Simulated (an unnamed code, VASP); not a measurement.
**CsI: VASP beside the unnamed code**

```
Cs I
1.0
     0.00000    3.84775    3.84775
     3.84775    0.00000    3.84775
     3.84775    3.84775    0.00000
Cs I
1 1
Direct
  0.00000 0.00000 0.00000
  0.50000 0.50000 0.50000
```

Alike in both runs: functional PBE; dispersion D3(BJ); k mesh 6 × 6 × 6; occupations gaussian, width 0.02 eV; no spin polarisation.

The unnamed code relaxed the structure, and its values are those at the end. VASP's run is a single point on that final structure, the one shown.

```csv
,VASP,unnamed code
version,VASP 6.6.1,unnamed code
potentials or method,"VASP PAW PBE potentials, release 64 (Cs_sv, I)","scalar-relativistic, plane waves, PAW"
plane-wave cutoff (eV),520,420
valence electrons in the cell,16,26
```

The unnamed code gave:

| Quantity | Value |
| --- | --- |
| gap on the k mesh at the Fermi level (eV) | 4.00 |
| least direct gap on the mesh (eV) | 4.00 |
| pressure (GPa) | 0.0 |

Q: Which values does VASP return?

A: gap on the k mesh at the Fermi level (eV): 3.99; least direct gap on the mesh (eV): 3.99; pressure (GPa): 0.1.

The two sets of potentials don't hold the same shells in valence.

Caveats: spin-orbit coupling is left out, which moves the levels of the heavy elements. A k mesh can miss the band edges. PBE gaps usually lie below the measured ones, often by a third to a half.

Run times:

- unnamed code: 10 s of wall time on 1 thread of an Arm Neoverse V1, started by `dft run input.yaml --threads 1 --pin off --max-ram 2048MiB --backend cpu --events-out ev --progress --plain --runs-dir out`.

Each time is that of a single run on a shared host, so it is rough. The unnamed code's time covers its whole relaxation, of 4 steps. The unnamed code was a development build.
